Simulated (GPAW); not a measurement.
# TiRh (Pm-3m) in GPAW: convergence with convergence criteria

Aim: find how far convergence criteria must go before the results for TiRh settle, at r2SCAN. This setting moves, with any that are tied to it; all else stays.

All numbers are computed with GPAW 26.7.0; they aren't measurements. Logs are shortened: lines on timing, memory, paths and dates and some standing lists are left out, and cuts for length are marked. The log counts tension as positive stress, the text compression.

## (1) The crystal as given

It takes space group Pm-3m (No. 221, cubic). The conventional cell has a = 3.115 Å, b = 3.115 Å, c = 3.115 Å, α = 90.00°, β = 90.00°, γ = 90.00°. Rh (site symmetry m-3m) has 8 Ti at 2.70 Å as nearest neighbours. Ti (site symmetry m-3m) has 8 Rh at 2.70 Å as nearest neighbours.

The cell comes from a database or a generator and needn't be the stable form of this composition.

## (2) With convergence criteria density=0.001 energy=0.01 eigenstates=0.0001

Contents of run.py:

```python
from ase.dft.bandgap import bandgap
from ase.io import read, write
from ase.units import GPa
from gpaw import GPAW, PW

atoms = read('POSCAR')

calc = GPAW(mode=PW(600),
            xc='MGGA_X_R2SCAN+MGGA_C_R2SCAN',
            kpts={'size': (9, 9, 9), 'gamma': True},
            occupations={'name': 'fermi-dirac', 'width': 0.05},
            nbands=26,
            convergence={'density': 0.001, 'energy': 0.01, 'eigenstates': 0.0001},
            maxiter=100,
            txt='gpaw.txt')
atoms.calc = calc
energy = atoms.get_potential_energy()
forces = atoms.get_forces()
stress = atoms.get_stress()
calc.write('gs.gpw')
write('result.traj', atoms)
print(f'Energy: {energy:.6f} eV')
print('Forces (eV/A):')
print(forces.round(4))
print('Stress (GPa):', (stress / GPa).round(3))
print('Fermi level:', round(calc.get_fermi_level(), 4), 'eV')
print(f'Gap: {bandgap(calc)[0]:.4f} eV, direct: {bandgap(calc, direct=True)[0]:.4f} eV')
```

Contents of POSCAR:

```
TiRh
1.0
    3.1152020000      0.0000000000      0.0000000000
    0.0000000000      3.1152020000      0.0000000000
    0.0000000000      0.0000000000      3.1152020000
Rh Ti
1 1
Direct
    0.0000000000      0.0000000000      0.0000000000
    0.5000000000      0.5000000000      0.5000000000
```

Potentials or basis: GPAW PAW data sets (gpaw-data 1.2.1), pw.

Run with:

```sh
OMP_NUM_THREADS=1 python run.py
```

gpaw.txt:

```text
__  _  _
 | _ |_)|_||  |
 |__||  | ||/\| - 26.7.0

Input parameters:
  mode=PW(ecut=600.0),
  convergence={'density': 0.001, 'energy': 0.01, 'eigenstates': 0.0001},
  kpts=MonkhorstPack(size=(9, 9, 9), gamma=True),
  maxiter=100,
  nbands=26,
  occupations=Occupations(name='fermi-dirac', width=0.05),
  xc=XC(name='MGGA_X_R2SCAN+MGGA_C_R2SCAN')

Diagonalizing LCAO Hamiltonian
Converting LCAO to pw mode
   .-------.
  /|       |
 * |       |
 | |  Ti   |
 | .-------.
 |/       /
 Rh------*

Atoms  # Å, Bohr magnetons
|   | symbol |        x |        y |        z |    initial magnetic moments |
|---|--------|----------|----------|----------|-----------------------------|
| 0 |     Rh | 0.000000 | 0.000000 | 0.000000 | ( 0.0000,  0.0000,  0.0000) |
| 1 |     Ti | 1.557601 | 1.557601 | 1.557601 | ( 0.0000,  0.0000,  0.0000) |

Unit cell  # Å
| periodic |        x |        y |        z |  lengths |    angles |
|----------|----------|----------|----------|----------|-----------|
|      yes | 3.115202 | 0.000000 | 0.000000 | 3.115202 | 90.000000 |
|      yes | 0.000000 | 3.115202 | 0.000000 | 3.115202 | 90.000000 |
|      yes | 0.000000 | 0.000000 | 3.115202 | 3.115202 | 90.000000 |

Number of symmetries: 48
Symmetry operations  # r_c * U_cc + t_c -> r_c
|    | kind |            matrix            |
|----|------|------------------------------|
|  0 |  E   |  1, 0, 0,  0, 1, 0,  0, 0, 1 |
|  1 |  σ   |  1, 0, 0,  0, 1, 0,  0, 0,-1 |
|  2 |  σ   |  1, 0, 0,  0, 0, 1,  0, 1, 0 |
|  3 |  C4  |  1, 0, 0,  0, 0, 1,  0,-1, 0 |
|  4 |  C4  |  1, 0, 0,  0, 0,-1,  0, 1, 0 |
|  5 |  σ   |  1, 0, 0,  0, 0,-1,  0,-1, 0 |
|  6 |  σ   |  1, 0, 0,  0,-1, 0,  0, 0, 1 |
|  7 |  C2  |  1, 0, 0,  0,-1, 0,  0, 0,-1 |
|  8 |  σ   |  0, 1, 0,  1, 0, 0,  0, 0, 1 |
|  9 |  C2  |  0, 1, 0,  1, 0, 0,  0, 0,-1 |
| 10 |  C3  |  0, 1, 0,  0, 0, 1,  1, 0, 0 |
| 11 |  S6  |  0, 1, 0,  0, 0, 1, -1, 0, 0 |
| 12 |  S6  |  0, 1, 0,  0, 0,-1,  1, 0, 0 |
| 13 |  C3  |  0, 1, 0,  0, 0,-1, -1, 0, 0 |
| 14 |  C4  |  0, 1, 0, -1, 0, 0,  0, 0, 1 |
| 15 |  S4  |  0, 1, 0, -1, 0, 0,  0, 0,-1 |
| 16 |  C3  |  0, 0, 1,  1, 0, 0,  0, 1, 0 |
| 17 |  S6  |  0, 0, 1,  1, 0, 0,  0,-1, 0 |
| 18 |  σ   |  0, 0, 1,  0, 1, 0,  1, 0, 0 |
| 19 |  C4  |  0, 0, 1,  0, 1, 0, -1, 0, 0 |
| 20 |  C2  |  0, 0, 1,  0,-1, 0,  1, 0, 0 |
| 21 |  S4  |  0, 0, 1,  0,-1, 0, -1, 0, 0 |
| 22 |  S6  |  0, 0, 1, -1, 0, 0,  0, 1, 0 |
| 23 |  C3  |  0, 0, 1, -1, 0, 0,  0,-1, 0 |
| 24 |  S6  |  0, 0,-1,  1, 0, 0,  0, 1, 0 |
| 25 |  C3  |  0, 0,-1,  1, 0, 0,  0,-1, 0 |
| 26 |  C4  |  0, 0,-1,  0, 1, 0,  1, 0, 0 |
| 27 |  σ   |  0, 0,-1,  0, 1, 0, -1, 0, 0 |
| 28 |  S4  |  0, 0,-1,  0,-1, 0,  1, 0, 0 |
| 29 |  C2  |  0, 0,-1,  0,-1, 0, -1, 0, 0 |
| 30 |  C3  |  0, 0,-1, -1, 0, 0,  0, 1, 0 |
| 31 |  S6  |  0, 0,-1, -1, 0, 0,  0,-1, 0 |
| 32 |  C4  |  0,-1, 0,  1, 0, 0,  0, 0, 1 |
| 33 |  S4  |  0,-1, 0,  1, 0, 0,  0, 0,-1 |
| 34 |  S6  |  0,-1, 0,  0, 0, 1,  1, 0, 0 |
| 35 |  C3  |  0,-1, 0,  0, 0, 1, -1, 0, 0 |
| 36 |  C3  |  0,-1, 0,  0, 0,-1,  1, 0, 0 |
| 37 |  S6  |  0,-1, 0,  0, 0,-1, -1, 0, 0 |
| 38 |  σ   |  0,-1, 0, -1, 0, 0,  0, 0, 1 |
| 39 |  C2  |  0,-1, 0, -1, 0, 0,  0, 0,-1 |
| 40 |  σ   | -1, 0, 0,  0, 1, 0,  0, 0, 1 |
| 41 |  C2  | -1, 0, 0,  0, 1, 0,  0, 0,-1 |
| 42 |  C2  | -1, 0, 0,  0, 0, 1,  0, 1, 0 |
| 43 |  S4  | -1, 0, 0,  0, 0, 1,  0,-1, 0 |
| 44 |  S4  | -1, 0, 0,  0, 0,-1,  0, 1, 0 |
| 45 |  C2  | -1, 0, 0,  0, 0,-1,  0,-1, 0 |
| 46 |  C2  | -1, 0, 0,  0,-1, 0,  0, 0, 1 |
| 47 |  i   | -1, 0, 0,  0,-1, 0,  0, 0,-1 |

BZ-sampling:
  Number of BZ points: 729
  Number of IBZ points: 35

  Monkhorst-Pack size: [9, 9, 9]
  Monkhorst-Pack shift: [0, 0, 0]

K-points  # in reciprocal-cell coordinates
|     |                                coordinates |     weight |
|-----|--------------------------------------------|------------|
|   0 | (  0.00000000,   0.00000000,   0.00000000) | 0.00137174 |
|   1 | (  0.11111111,   0.00000000,   0.00000000) | 0.00823045 |
|   2 | (  0.11111111,   0.11111111,   0.00000000) | 0.01646091 |
|   3 | (  0.11111111,   0.11111111,   0.11111111) | 0.01097394 |
|   4 | (  0.22222222,   0.00000000,   0.00000000) | 0.00823045 |
|   5 | (  0.22222222,   0.11111111,   0.00000000) | 0.03292181 |
|   6 | (  0.22222222,   0.11111111,   0.11111111) | 0.03292181 |
|   7 | (  0.22222222,   0.22222222,   0.00000000) | 0.01646091 |
|   8 | (  0.22222222,   0.22222222,   0.11111111) | 0.03292181 |
|   9 | (  0.22222222,   0.22222222,   0.22222222) | 0.01097394 |
| ... |                                            |            |
|  34 | (  0.44444444,   0.44444444,   0.44444444) | 0.01097394 |

Plane wave coefficients: 1021
Cutoff: 600.0 eV

Spin-components: 1 (collinear spins)
Bands:           26
Projectors:      12
Spin-degeneracy: 2
Datatype:        complex128

Parallelization:
  kpt:    1
  domain: 1
  band:   1

Density:
  Valence electrons: 27.0
  Components: 1
  Grid points: [18 18 18]
  Charge: 0.0  # |e|

Potential:
  Grid points: [18 18 18]

species:
  Rh:
    name:    Rhodium
    Z:       45.0
    valence: 15
    core:    30
    charge:  0.0  # [|e|]
    compensation charges:
      type: gauss
      rc: 0.38  # [Å]
      lmax: 2
    cutoffs:
      filter: 2.48  # [Å]
      core: 2.35  # [Å]
    projectors
    | kind |    occ | energy [eV] | rcut [Å] |
    |------|--------|-------------|----------|
    |   5s |  1.000 |      -4.297 |    1.270 |
    |   4p |  6.000 |     -50.429 |    1.381 |
    |   5p |  0.000 |      -0.852 |    1.381 |
    |   4d |  8.000 |      -5.942 |    1.244 |
    |    s |        |      22.915 |    1.270 |
    |    d |        |      21.270 |    1.244 |

    Using partial waves for Rh as LCAO basis

  Ti:
    name:    Titanium
    Z:       22.0
    valence: 12
    core:    10
    charge:  0.0  # [|e|]
    compensation charges:
      type: gauss
      rc: 0.38  # [Å]
      lmax: 2
    cutoffs:
      filter: 2.23  # [Å]
      core: 1.02  # [Å]
    projectors
    | kind |    occ | energy [eV] | rcut [Å] |
    |------|--------|-------------|----------|
    |   3s |  2.000 |     -62.623 |    1.270 |
    |   4s |  2.000 |      -4.466 |    1.270 |
    |   3p |  6.000 |     -38.862 |    1.058 |
    |   4p |  0.000 |      -1.466 |    1.058 |
    |   3d |  2.000 |      -4.258 |    1.058 |
    |    d |        |      22.953 |    1.058 |

    Using partial waves for Ti as LCAO basis

Reference energy: -153358.661282  # eV

eigensolver:
  PPCG
  Converge bands: occupied
  niter=2

density mixing:
  MSR1-Mixer
  Pratt-step length: 0.05
  Maximum mixing coefficient: 0.75
  Old densities: 10
  SVD Regularization: 0.005
  Good broyden scale: 1.0
  Trust region scale: 1.0
  Backstep threshold: 4.0
  History deletion threshold: 6.0
  Fourier metric: weight=20.0, sigma=0.015

occupation numbers:
  Fermi-Dirac:
    width: 0.0500  # eV

poisson solver:
  ecut: 4800.0  # eV

xc functional:
  name: MGGA_X_R2SCAN+MGGA_C_R2SCAN with 2 nearest neighbor stencil

convergence criteria:
- Maximum integral of absolute [dens]ity change: 0.001 electrons / valence electron
- Maximum [total energy] change in last 3 cyles: 0.01 eV / valence electron
- Maximum integral of absolute [eigenst]ate change: 0.0001 eV^2 / valence electron
maximum number of iterations: 100

SCF iterations
|iter     | |      energy | eigst |  dens |
|---------|-|-------------|-------|-------|
|iter:   1| |  -40.640006 | +0.21 |       |
|iter:   2| |  -33.233802 | -1.66 | -1.08 |
|iter:   3| |  -33.012015 | -2.34 | -1.21 |
|iter:   4| |  -32.768412 | -2.16 | -1.32 |
|iter:   5| |  -32.727005 | -2.56 | -1.61 |
|iter:   6| |  -32.727439c| -3.31 | -1.92 |
|iter:   7| |  -32.734196c| -3.30 | -2.28 |
|iter:   8| |  -32.733380c| -4.01c| -2.45 |
|iter:   9| |  -32.732798c| -4.53c| -2.67 |
|iter:  10| |  -32.732830c| -4.67c| -3.21c|

Converged in 10 steps
Energy contributions relative to reference atoms: (reference = -153358.661282)

Energy contributions:
  Kinetic:           0.192260
  Coulomb:          -3.547479
  Zero:             -0.179666
  External:          0.000000
  Xc:              -29.183964
  Entropy:          -0.027960
  Spinorbit:         0.000000
  ----------------------------
  Free energy:     -32.746809
  Extrapolated:    -32.732830

dipole moment: (-9.379819, -9.379819, -9.379819)  # |e|*Ang

Fermi level: 10.776
Eigenvalues  # (at kpt = [0.000, 0.000, 0.000])
| band index |      eig [eV] | occ [0-2] |
|------------|---------------|-----------|
|          0 |       -49.347 |     2.000 |
|        ... |               |           |
|          5 |       -24.427 |     2.000 |
|          6 |       -24.427 |     2.000 |
|          7 |         2.827 |     2.000 |
|          8 |         5.350 |     2.000 |
|          9 |         5.350 |     2.000 |
|         10 |         8.271 |     2.000 |
[... 8 lines left out ...]
|         19 |        19.698 |     0.000 |
|         20 |        19.698 |     0.000 |
|        ... |               |           |
|         25 |        30.545 |     0.000 |

No gap
No difference between direct/indirect transitions

Forces  # eV/Ang
|        x |        y |       z |
|----------|----------|---------|
|  0.00000 |  0.00000 | 0.00000 |  # Rh   0
| -0.00000 | -0.00000 | 0.00000 |  # Ti   1

Stress tensor  # eV/Ang^3
|        x |        y |        z |
|----------|----------|----------|
| 0.020107 | 0.000000 | 0.000000 |
| 0.000000 | 0.020107 | 0.000000 |
| 0.000000 | 0.000000 | 0.020107 |

# Writing to gs.gpw (mode='')
```

stdout:

```text
Energy: -32.732830 eV
Forces (eV/A):
[[ 0.  0.  0.]
 [-0. -0.  0.]]
Stress (GPa): [3.222 3.222 3.222 0.    0.    0.   ]
Fermi level: 10.7755 eV
Gap: 0.0000 eV, direct: 0.0000 eV
```

Run time: 40 s. Hardware: 1 thread of Arm Neoverse V2, shared host; peak memory 0.32 GiB.

Results:

| Item | Value |
| --- | --- |
| Free energy | -32.7468 eV |
| Pressure | -3.2 GPa |
| Band gap on the k mesh | none (metal or under the smearing width) |

## (3) With convergence criteria default

Changes to run.py since step 2:

```diff
@@ -12,3 +12,2 @@
             nbands=26,
-            convergence={'density': 0.001, 'energy': 0.01, 'eigenstates': 0.0001},
             maxiter=100,
```

POSCAR is that of step 2.

Potentials or basis: GPAW PAW data sets (gpaw-data 1.2.1), pw.

Run with:

```sh
OMP_NUM_THREADS=1 python run.py
```

Run time: 50 s. Hardware: 1 thread of Arm Neoverse V2, shared host; peak memory 0.32 GiB.

It converged, with:

| Quantity | Value |
| --- | --- |
| Free energy | -32.7468 eV |
| Pressure | -3.1 GPa |
| Band gap on the k mesh | none (metal or under the smearing width) |

## (4) With convergence criteria density=1e-05 energy=1e-05

Changes to run.py since step 3:

```diff
@@ -12,2 +12,3 @@
             nbands=26,
+            convergence={'density': 1e-05, 'energy': 1e-05},
             maxiter=100,
```

POSCAR is that of step 3.

Run with:

```sh
OMP_NUM_THREADS=1 python run.py
```

It took 54 s on 1 thread of Arm Neoverse V2, shared host; peak memory 0.32 GiB.

It converged, with:

| Property | Result |
| --- | --- |
| Free energy | -32.7468 eV |
| Pressure | -3.1 GPa |
| Band gap on the k mesh | none (metal or under the smearing width) |

## (5) With convergence criteria density=1e-05 forces=0.0001

Changes to run.py since step 4:

```diff
@@ -12,3 +12,3 @@
             nbands=26,
-            convergence={'density': 1e-05, 'energy': 1e-05},
+            convergence={'density': 1e-05, 'forces': 0.0001},
             maxiter=100,
```

POSCAR is that of step 4.

Run with:

```sh
OMP_NUM_THREADS=1 python run.py
```

Run time: 55 s. Hardware: 1 thread of Arm Neoverse V2, shared host; peak memory 0.32 GiB.

Results (log left out):

- Free energy: -32.7468 eV
- Pressure: -3.1 GPa
- Band gap on the k mesh: none (metal or under the smearing width)

## (6) With convergence criteria density=1e-06 energy=1e-06 eigenstates=1e-10

Changes to run.py since step 5:

```diff
@@ -12,3 +12,3 @@
             nbands=26,
-            convergence={'density': 1e-05, 'forces': 0.0001},
+            convergence={'density': 1e-06, 'energy': 1e-06, 'eigenstates': 1e-10},
             maxiter=100,
```

POSCAR is that of step 5.

Potentials or basis: GPAW PAW data sets (gpaw-data 1.2.1), pw.

Run with:

```sh
OMP_NUM_THREADS=1 python run.py
```

Wall time 66 s (1 thread of Arm Neoverse V2, shared host); peak memory 0.31 GiB.

It converged, with:

- Free energy: -32.7468 eV
- Pressure: -3.1 GPa
- Band gap on the k mesh: none (metal or under the smearing width)

## (7) The series at a glance

```tsv
convergence criteria	energy less the tightest run, at zero smearing (meV/atom)	pressure (GPa)	SCF cycles	CPU time (s)	peak memory (GiB)
density=0.001 energy=0.01 eigenstates=0.0001	-0.01	-3.22	10	40	0.32
default	0.00	-3.10	12	50	0.32
density=1e-05 energy=1e-05	0.00	-3.10	14	54	0.32
density=1e-05 forces=0.0001	0.00	-3.10	15	55	0.32
density=1e-06 energy=1e-06 eigenstates=1e-10	0.00	-3.10	17	66	0.31
```

Against the tightest run, the energy stays within 1 meV/atom from density=0.001 energy=0.01 eigenstates=0.0001 on; the pressure stays within 0.1 GPa from default on. The tightest run that finished is the yardstick and may itself not be fully converged.

Caveats: the PAW data sets were made with another functional, which shifts forces and pressure a little.
